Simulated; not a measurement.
Levels of theory for MgO2H4Cl2 (C2/m)

All numbers come from a PAW code. No spin polarisation; the structure comes from an open crystallographic database, the properties from the calculation.

Structure: MgO2H4Cl2 (from a published structure, hydrogen sites as listed), at its r2SCAN+rVV10 minimum. Around Mg lie 2 O at 2.02 Å and 4 Cl at 2.48–2.56 Å; around H lie 1 O at 0.97 Å and 1 Cl at 2.21 Å; around Cl lie 2 H at 2.21 Å and 2 Mg at 2.48–2.56 Å; around O lie 2 H at 0.97 Å and 1 Mg at 2.02 Å.

Space group C2/m (No. 12). a = 7.207 Å, b = 8.464 Å, c = 3.625 Å, α = 90.00°, β = 98.20°, γ = 90.00°

| atom | site | symmetry | x | y | z |
| --- | --- | --- | --- | --- | --- |
| Mg | 2a | 2/m | 0.0000 | 0.0000 | 0.0000 |
| H | 8j | 1 | 0.5837 | 0.8072 | 0.1627 |
| Cl | 4i | m | 0.2450 | 0.0000 | 0.5540 |
| O | 4g | 2 | 0.5000 | 0.7385 | 0.0000 |

Gaps on the r2SCAN+rVV10 cell, each the least over its mesh and the special points:

| level | k mesh | gap (eV) | kind | edges | least direct gap (eV) |
| --- | --- | --- | --- | --- | --- |
| PBE | 6×6×8 | 5.46 | direct | Γ | 5.46 |
| r2SCAN | 6×6×8 | 6.18 | direct | Γ | 6.18 |
| HSE06 | 4×4×4 | 6.96 | direct | Γ | 6.96 |
| PBE0 | 4×4×4 | 7.70 | direct | Γ | 7.70 |

PBE: smearing of 0.02 eV; the others have fixed occupations.
Wave cutoffs: 420 eV, 500 eV (r2SCAN).

The HSE06 gap is direct at Γ: 6.96 eV.

r2SCAN covers 48 % of the step from PBE to HSE06. All these functionals give a gap of the same kind, direct.

r2SCAN (ground state on 4×4×6): ε∞: a tensor with principal values 2.42, 2.49, 2.65. Born charges, averaged over directions: Mg +2.13, H +0.59, Cl -1.08, O -1.16 e. The program notes that the ground state's band table doesn't vouch for all the bands that the response reads.

The meshes of the hybrids are coarse, so their gaps aren't converged to the digits shown.

Cost: 7 timed runs behind this (inputs of 9 atoms) needed 6.1 to 54 s of wall time each (median 21 s), on 2 threads of AMD EPYC 7R13 (Zen 3), plus one NVIDIA H100 GPU for 3 of the runs. Of these: PBE band structure, 6.1 s on 2 threads; r2SCAN single point, 12 s on 2 threads; HSE06 single point, 20 s on one NVIDIA H100 GPU, with 2 threads; PBE0 single point, 21 s on one NVIDIA H100 GPU, with 2 threads; r2SCAN+rVV10 relaxation, 54 s on 2 threads. Each time covers all that its run computed. The hosts were shared with other jobs. The program was a development build.
